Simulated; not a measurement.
Computed with an electronic-structure code, not measured. Plane-wave DFT: an element X is put into a periodic supercell of the crystal below and the atoms relax. X is one of the candidates, and is told by the neutral defect's formation energy over the elements (uncorrected), its moments where the run had spin, and its relaxed neighbours, eight at most.

```
cell
1.0
     0.0000    3.2228    3.2228
     3.2228    0.0000    3.2228
     3.2228    3.2228    0.0000
Te Pb
1 1
Direct
  0.0000 0.0000 0.0000
  0.5000 0.5000 0.5000
```

host atoms in supercell: 32
functional: PBEsol
wave cutoff: 420 eV
k mesh: 2, 2, 2
k shift: 0.5, 0.5, 0.5 mesh steps
gaussian smearing: 0.02 eV
start displacement: 0 angstrom
electrons started on: no chosen atoms
candidate elements: Mn, Fe, Cu, Br, Sr, Bi
found formation energy: -2.496 eV
found largest move from host sites: 0.037 angstrom

```json
{"supercell vector": "A", "supercell times a (host cell vectors)": "1", "supercell times b (host cell vectors)": "1", "supercell times c (host cell vectors)": "-3"}
{"supercell vector": "B", "supercell times a (host cell vectors)": "-3", "supercell times b (host cell vectors)": "1", "supercell times c (host cell vectors)": "1"}
{"supercell vector": "C", "supercell times a (host cell vectors)": "1", "supercell times b (host cell vectors)": "1", "supercell times c (host cell vectors)": "1"}
```

| change element | change kind | change place a (host cell vectors) | change place b (host cell vectors) | change place c (host cell vectors) |
| --- | --- | --- | --- | --- |
| X | on Pb | -1.5 | 1.5 | 0.5 |

```tsv
found neighbour element	found neighbour distance (angstrom)
Te	3.26
Te	3.26
Te	3.26
Te	3.26
Te	3.26
Te	3.26
```

Q: Which element is X?

A: Sr.

Caveats: the atoms kept the symmetry of the start, so a distorted state could lie lower; the supercell is small.

Run times: 4 timed runs behind this (inputs of 2 to 32 atoms) took 1.2 to 29 s of wall time each, on 8 threads of Arm Neoverse V2. For example: PBEsol cell relaxation (2 atoms), 1.9 s; PBEsol single point (32 atoms), 6.2 s; PBEsol relaxation (32 atoms), 29 s. Launch command: `dft run input.yaml --threads 8 --pin off --max-ram 16384MiB --backend cpu --events-out ev --progress --plain --runs-dir out`. Each time covers all that its run computed. The machines were shared with other jobs. The program was a development build.
